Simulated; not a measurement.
What DFT gives for Ca₂AsI (R-3m)

Conventional cell: a = 4.328 Å, b = 4.328 Å, c = 22.036 Å, α = 90.00°, β = 90.00°, γ = 120.00°. Ca (atom 1) is surrounded by 3 As at 2.88 Å. As (atom 3) has 6 Ca at 2.88 Å as nearest neighbours. I (atom 4) is surrounded by 6 Ca at 3.35 Å.

The program runs use the cell relaxed by PAW under their functional.

(1) What are its gap and electron mass? (PBEsol, all-electron LAPW, scalar-relativistic; a = 4.328, c = 22.036 Å; k mesh 6×6×6, fixed occupations, basis error target 1 meV/atom)

(2) How does it vibrate? (PBEsol, all-electron LAPW, scalar-relativistic; a = 4.328, c = 22.036 Å; k mesh 6×6×6, fixed occupations, basis error target 1 meV/atom; q mesh 1×1×1)

(3) How does it screen a field? (PBEsol, PAW on the program's default frozen-core files (fitted under PBE), scalar-relativistic; a = 4.328, c = 22.036 Å; k mesh 6×6×6, fixed occupations, cutoff 420 eV)

(4) How much do local fields and the kernel change ε∞?

## Answers

(1) Kohn-Sham band edges (the gap between refined extrema, the direct gap on the fine mesh): gap = 1.37 eV, least direct gap = 1.69 eV, electron conductivity mass = 0.410 mₑ, ε∞ without local fields (PAW) = 7.42.

(2) Harmonic phonons by finite displacements (no LO-TO term; negative means unstable): highest mode = 231 cm⁻¹, lowest optical at Γ = 62.1 cm⁻¹.

(3) Dielectric response and Born charges by linear response (direction means): ε∞ = 6.56, largest |Z*| = 2.98 e, ε₀ = 12.8.

(4) From 7.42 (independent particles) to 6.56 (linear response), -12 %. The two sums use different k meshes, so a part of a few per cent can be the mesh's.

Keep in mind: no spin-orbit coupling on heavy atoms (band edges); semilocal gaps are low, and light masses and ε∞ follow the gap (band edges); zone-boundary modes aren't tested (phonons, field response); frozen-core PAW files fitted under PBE, their cores solved anew for the functional of the run (field response); field response not resolved by the mesh (field response); semilocal gaps are low, so ε∞ comes out large.

Cost: 5 of the runs behind this needed 14 s to 3.8 min of wall time each (median 3.4 min), on 1 to 2 threads of AMD EPYC 9R45 (Zen 5) or Arm Neoverse V2. For example: PBEsol phonon run (2 runs), 1.7 to 3.4 min each on one thread; PBEsol band structure (2 runs, 4 atoms), 3.6 to 3.8 min each on 2 threads. Launch command of the longest: `dft run input.yaml --threads 2 --pin off --max-ram 6144MiB --backend cpu --events-out ev --progress --plain --runs-dir out`. Each time covers all that its run computed. The hosts were shared with other jobs. The program was a development build.
